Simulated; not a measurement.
Computed with an electronic-structure code, not measured. Plane-wave DFT: an element X is put into a periodic supercell of the crystal below and the atoms relax. X is one of the candidates, and is told by the neutral defect's formation energy over the elements (uncorrected), its moments where the run had spin, and its relaxed neighbours, eight at most.

```
cell
1.0
     0.0000    3.2848    3.2848
     3.2848    0.0000    3.2848
     3.2848    3.2848    0.0000
Te Pb
1 1
Direct
  0.0000 0.0000 0.0000
  0.5000 0.5000 0.5000
```

| quantity | value |
| --- | --- |
| host atoms in supercell | 54 |
| functional | PBE |
| wave cutoff | 420 eV |
| k mesh | 2, 2, 2 |
| k shift | 0, 0, 0 mesh steps |
| gaussian smearing | 0.02 eV |
| start displacement | 0 angstrom |
| electrons started on | no chosen atoms |
| candidate elements | Li, F, Cl, Sr, Y, Hf |
| found formation energy | -2.571 eV |
| found largest move from host sites | 0.036 angstrom |

```
supercell vector  supercell times a (host cell vectors)  supercell times b (host cell vectors)  supercell times c (host cell vectors)
               A                                      3                                     -3                                      0
               B                                      3                                      0                                     -3
               C                                      3                                      0                                      0
```

```tsv
change element	change kind	change place a (host cell vectors)	change place b (host cell vectors)	change place c (host cell vectors)
X	on Pb	6.5	-2.5	-2.5
```

```csv
found neighbour element,found neighbour distance (angstrom)
Te,3.321
Te,3.321
Te,3.321
Te,3.321
Te,3.321
Te,3.321
```

Problem. Which element is X?

Solution. Sr.

Caveats: the atoms kept the symmetry of the start, so a distorted state could lie lower; the supercell is small.

Cost: 4 timed runs behind this (inputs of 2 to 54 atoms) took 0.91 s to 2.3 min of wall time each, on 8 threads of Arm Neoverse V2. Of these: PBE cell relaxation (2 atoms), 1.1 s; PBE single point (54 atoms), 31 s; PBE relaxation (54 atoms), 2.3 min. Launch command: `dft run input.yaml --threads 8 --pin off --max-ram 16384MiB --backend cpu --events-out ev --progress --plain --runs-dir out`. This isn't a like-for-like benchmark. The machines were shared with other jobs. The program was a development build.
